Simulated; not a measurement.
Input and command of a calculation (plane waves; scalar-relativistic PAW potentials unless the input names others):

```yaml
crystal:
  lattice:
    - [2.3051033566, -1.3259364476, 0.0016759965]
    - [2.3051033566, 1.3259364476, 0.0016759965]
    - [-1.6122404432, 0.0, 7.4644214817]
  atoms:
    - { symbol: Zn, position: [0.0, 0.0, 0.0] }
    - { symbol: Zn, position: [0.2234530987, 0.2234530987, 0.6653528196] }
    - { symbol: Zn, position: [0.7765469013, 0.7765469013, 0.3346471804] }
basis:
  ecutwfc: 420
kpoints:
  mp_grid: { grid: [16, 16, 6] }
hamiltonian:
  XC: pbe
scf:
  occupations: { method: gaussian, width: 0.1 }
  max_iter: 50
output:
  forces: true
  eigenvalues: true
  stress: true
```

```bash
dft run input.yaml --threads 2 --pin off --max-ram 5120MiB --backend cpu --events-out ev --progress --plain --runs-dir out
```

Task: What is wrong with this input?

Result: The program refuses it, because of a misspelt key (the key hamiltonian.xc typed as XC). With the key spelt rightly it is accepted.

Abridged log:
```
Error: YAML parse error: error: line 15 column 3: unknown field `XC`, expected one of xc, dispersion, noncollinear_xc, pseudopotentials, hubbard, deformation_potential_offset, integrals
  --> <input>:15:3
   |
13 |   mp_grid: { grid: [16, 16, 6] }
14 | hamiltonian:
15 |   XC: pbe
   |   ^ unknown field `XC`, expected one of xc, dispersion, noncollinear_xc, pseudopotentials, hubbard, deformation_potential_offset, integrals
16 | scf:
17 |   occupations: { method: gaussian, width: 0.1 }
   |
```